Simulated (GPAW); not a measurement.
Runs of GPAW 26.7.0 on CuO. It takes space group Cccm (No. 66, orthorhombic). The conventional cell has a = 3.982 Å, b = 4.307 Å, c = 5.156 Å, α = 90.00°, β = 90.00°, γ = 90.00°. Around Cu (site symmetry 2/m) lie 4 O at 1.95 Å. Around O (site symmetry 222) lie 4 Cu at 1.95 Å. Measurements of this composition are mostly on another form, of space group No. 15.

```tsv
task	level	potentials or basis	cell	k mesh	band path	band points	mesh quality	gap on the mesh (eV)	pressure (GPa)
single point	PBE	GPAW PAW data sets (gpaw-data 1.2.1), pw	atoms moved at random, drawn with an rms of 0.05 Å	9 × 9 × 5	-	-	not flagged	none	3.7
single point	TB-mBJ	GPAW PAW data sets for LDA (gpaw-data 1.2.1), pw	as given	6 × 6 × 3	-	-	coarse	none	-
band structure	LDA	the program's PAW data sets (release 1.2.1) made for this functional, pw	as given	6 × 6 × 3	GXSRAZGYX1A1TY,ZT	80	coarse	-	-10.9
band structure	PBE	GPAW PAW data sets (gpaw-data 1.2.1), pw	as given	6 × 6 × 3	GXSRAZGYX1A1TY,ZT	80	coarse	-	(a)
```

Alike in all rows: no spin polarisation; cutoff (eV) 800; smearing fermi-dirac 0.05 eV.

Task: Estimate the missing entries.

Result: (a) 3.4.

Caveats: some runs use coarse meshes; the run has no spin polarisation; semilocal functionals often make such compounds metallic where correlation or magnetic order opens a gap, which also shifts bond lengths; with this Cu data set, volumes or pressures lay over 1.5 % or 2 GPa off other programs in two to four cells of ten (some runs); a model potential gives levels but no total energy (some runs); the PAW data sets were made with another functional, which shifts forces and pressure a little (some runs).

A gap of «none» marks a metal or a gap under the smearing width.

Wall time of the runs with 4 atoms in the input: LDA band structure, 2 min; PBE band structure, 2 min; TB-mBJ single point, 4.6 min; PBE single point, 5.1 min. They ran on one thread of Arm Neoverse V1 or Arm Neoverse V2. Each time covers all that its run computed. The hosts were shared, so the times are rough.
